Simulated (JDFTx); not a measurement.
## YSb under changes of volume

One of the cells (29.647 Å³/atom); the others are scaled copies at fixed shape and fractional positions:

```
Sb Y
1.0
     0.00000    3.09500    3.09500
     3.09500    0.00000    3.09500
     3.09500    3.09500    0.00000
Sb Y
1 1
Direct
  0.00000 0.00000 0.00000
  0.50000 0.50000 0.50000
```

- Program: JDFTx 1.7.0 (patched build)
- Functional: r2SCAN
- Potentials or basis: SG15-PBE-1.2 with smoothed tails
- Cutoff: 1088 eV
- Density cutoff: 8708 eV
- k mesh: 5 × 5 × 5
- Occupations: fermi-dirac, width 0.05 eV
- Spin: no spin polarisation

```tsv
volume (Å³/atom)	energy over the lowest point (meV/atom)	pressure (GPa)
27.868	?	?
28.461	5.19	2.1
29.054	0.00	0.6
29.647	0.09	-0.7
30.240	4.93	-1.9
30.833	14.09	-3.0
31.426	27.15	-4.0
```

Q: What does the run at 27.868 Å³/atom give?

A: Energy over the lowest point 16.23 meV/atom; pressure 3.8 GPa.

Worked out: A Birch-Murnaghan fit of order 3 (a polynomial in V^(-2/3)) to the other rows has its minimum at 29.34 Å³/atom with B0 = V·E''(V) = 67 GPa and B' = 4.0. It gives 16.20 meV/atom at 27.868 Å³/atom, against the run's 16.23, and -dE/dV = 3.8 GPa, against 3.8.

Energies are extrapolated to zero smearing.

Caveats: the potentials were made for another functional, which shifts forces and pressure.

Cost: 7 timed runs behind this (r2SCAN equation of state; inputs of 2 atoms) took 2 to 2.9 min of wall time each (median 2 min), on 2 threads of Arm Neoverse V1. Launch command: `jdftx -c 2 -i YSb.in -o YSb.out`. The hosts were shared, so the times are rough.
